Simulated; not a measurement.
# Quadrupolar parameters in CaH₈Cl₂O₄

The cell is a Materials Project structure (computed, not necessarily an observed phase), taken as it stands.

Space group P-1 (No. 2); a = 6.4271, b = 6.5156, c = 8.5920 Å, α = 92.39°, β = 97.86°, γ = 110.41°.

| site | Wyckoff | site symmetry | x | y | z |
| --- | --- | --- | --- | --- | --- |
| Ca | 2i | 1 | 0.9884 | 0.1230 | 0.2560 |
| H3 | 2i | 1 | 0.8114 | 0.6739 | 0.0770 |
| H5 | 2i | 1 | 0.6516 | 0.7934 | 0.0100 |
| H7 | 2i | 1 | 0.4415 | 0.0778 | 0.3229 |
| H9 | 2i | 1 | 0.2982 | 0.8995 | 0.1807 |
| H11 | 2i | 1 | 0.4068 | 0.5462 | 0.3412 |
| H13 | 2i | 1 | 0.2980 | 0.5375 | 0.1651 |
| H15 | 2i | 1 | 0.7570 | 0.4019 | 0.4040 |
| H17 | 2i | 1 | 0.7686 | 0.2230 | 0.5215 |
| Cl19 | 2i | 1 | 0.7042 | 0.2906 | 0.0453 |
| Cl21 | 2i | 1 | 0.7713 | 0.7424 | 0.4209 |
| O23 | 2i | 1 | 0.8131 | 0.8183 | 0.0458 |
| O25 | 2i | 1 | 0.2867 | 0.9772 | 0.2784 |
| O27 | 2i | 1 | 0.2695 | 0.4706 | 0.2651 |
| O29 | 2i | 1 | 0.7395 | 0.2447 | 0.4089 |

One atom of each set is listed.

The numbers come from a DFT calculation (r2SCAN, plane waves and PAW, scalar-relativistic, 500 eV cutoff, Γ-centred 4×4×3 k-points, Fermi–Dirac smearing 0.02 eV).

V_zz is the principal component of the electric field gradient with the largest magnitude, η = (V_xx − V_yy)/V_zz and C_Q = eQV_zz/h. ν_Q = 3|C_Q|/[2I(2I − 1)].

⁴³Ca: I = 7/2, Q = -40.80 mb; ²H: I = 1, Q = 2.858 mb; 35Cl: I = 3/2, Q = -81.12 mb; ¹⁷O: I = 5/2, Q = -25.58 mb. Q values from Pyykkö, Mol. Phys. 116, 1328 (2018).

Problem. Give the quadrupolar parameters of the distinct sites.

Solution. 

| site | atoms | first shell | C_Q (MHz) | η | ν_Q (MHz) |
| --- | --- | --- | --- | --- | --- |
| Ca | 2 | 4 O at 2.34–2.51 Å, 3 Cl at 2.91–2.92 Å | -2.21 | 0.45 | 0.158 |
| H3 | 2 | 1 O at 0.99 Å; also 1 Cl at 2.34 Å | 0.241 | 0.12 | 0.362 |
| H5 | 2 | 1 O at 0.99 Å; also 1 Cl at 2.14 Å | 0.218 | 0.13 | 0.327 |
| H7 | 2 | 1 O at 0.99 Å; also 1 O at 1.87 Å | 0.215 | 0.13 | 0.322 |
| H9 | 2 | 1 O at 0.99 Å; also 1 Cl at 2.25 Å | 0.237 | 0.12 | 0.355 |
| H11 | 2 | 1 O at 0.98 Å; also 1 Cl at 2.23 Å | 0.250 | 0.12 | 0.375 |
| H13 | 2 | 1 O at 0.99 Å; also 1 Cl at 2.17 Å | 0.229 | 0.14 | 0.343 |
| H15 | 2 | 1 O at 0.99 Å; also 1 Cl at 2.19 Å | 0.219 | 0.12 | 0.328 |
| H17 | 2 | 1 O at 0.99 Å; also 1 O at 2.19 Å | 0.242 | 0.11 | 0.363 |
| Cl19 | 2 | 4 H at 2.14–2.34 Å; also 1 Ca at 2.91 Å | -5.34 | 0.38 | 2.67 |
| Cl21 | 2 | 2 H at 2.19–2.23 Å, angle 76°; also 2 Ca at 2.92 Å | -5.06 | 0.77 | 2.53 |
| O23 | 2 | 2 H at 0.99 Å, angle 104°; also 2 Ca at 2.46–3.02 Å | 8.52 | 0.82 | 1.28 |
| O25 | 2 | 2 H at 0.99 Å, angle 107°; also 1 Ca at 2.41 Å | 8.55 | 0.82 | 1.28 |
| O27 | 2 | 2 H at 0.98–0.99 Å, angle 105°; also 1 Ca at 2.34 Å | 9.11 | 0.75 | 1.37 |
| O29 | 2 | 2 H at 0.99 Å, angle 107°; also 1 H at 1.87 Å, 1 Ca at 2.51 Å | 8.38 | 0.85 | 1.26 |

At H3, H5, H7, H9, H11 and H13 and others V_zz points along its bond to O (within 2°) in each case. At O27 V_zz stands upright on the plane of its two bonds (within 2°).

The largest force is 0.7 eV/Å, so the atoms aren't at the calculated equilibrium and relaxing them would move these values. The lattice is static: at room temperature water may turn and average the couplings of its hydrogen.

Hardware: 1 thread of Intel Xeon Platinum 8559C (Emerald Rapids) (x86_64; 32 cores open to the job, memory cap 2.5 GiB, no GPU), a shared host with a load of 0.3 a core. Wall time 73 s, CPU time 73 s, peak memory 1.6 GiB.
